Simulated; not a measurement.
Crystal: FeSb.

```
Sb Fe
1.0
     4.06000    0.00000    0.00000
    -2.03000    3.51606    0.00000
     0.00000    0.00000    5.13000
Sb Fe
2 2
Cartesian
  2.0300 1.1720 3.8475
  0.0000 2.3440 1.2825
  0.0000 0.0000 2.5650
  0.0000 0.0000 0.0000
```

* Program: an electronic-structure code
* Task: relaxation of cell and atoms
* Functional: PBE
* Dispersion: D4
* Potentials or basis: built-in PAW
* Cutoff: 420 eV (not typed: the program's choice for these potentials)
* k mesh: 8 × 8 × 5
* Occupations: fermi-dirac, width 0.05 eV
* Spin: collinear spin, ferromagnetic start
* Starting moments: [0.0, 0.0, 3.0, 3.0] μB

At the start: volume 18.31 Å³/atom.

Where does the relaxation end?

It ends after 5 steps and the volume is 16.88 Å³/atom (-7.8 %); space group P6_3/mmc (No. 194, to 0.05 Å); moment 2.26 μB per cell.

Step by step:
```csv
step,energy change (eV),largest force (eV/Å),volume (Å³)
1,0.0000,0.0000,73.23
2,-0.1602,0.0000,66.29
3,-0.1687,0.0000,67.91
4,-0.1699,0.0000,67.51
5,-0.1672,0.0000,67.51
```

Final structure:
```
Sb Fe
1.0
     3.96523    0.00000    0.00000
    -1.98261    3.43399    0.00000
     0.00000    0.00000    4.95765
Sb Fe
2 2
Direct
  0.66667 0.33333 0.75000
  0.33333 0.66667 0.25000
  0.00000 0.00000 0.50000
  0.00000 0.00000 0.00000
```

Caveat: the plane-wave basis is chosen anew once the cell has moved, so the energies of steps on either side of that aren't comparable; only a ferromagnetic start was run, and an antiferromagnetic order may lie lower in energy.

Time and hardware: the PBE+D4 cell relaxation behind this (4 atoms in its input) needed 23 s of wall time on 2 threads of Intel Xeon Platinum 8375C (Ice Lake), with a peak memory of 0.54 GiB. The command was `dft run input.yaml --threads 2 --pin off --max-ram 5632MiB --backend cpu --events-out ev --progress --plain --runs-dir out`. The host was shared, so the time is rough. The program was a development build.
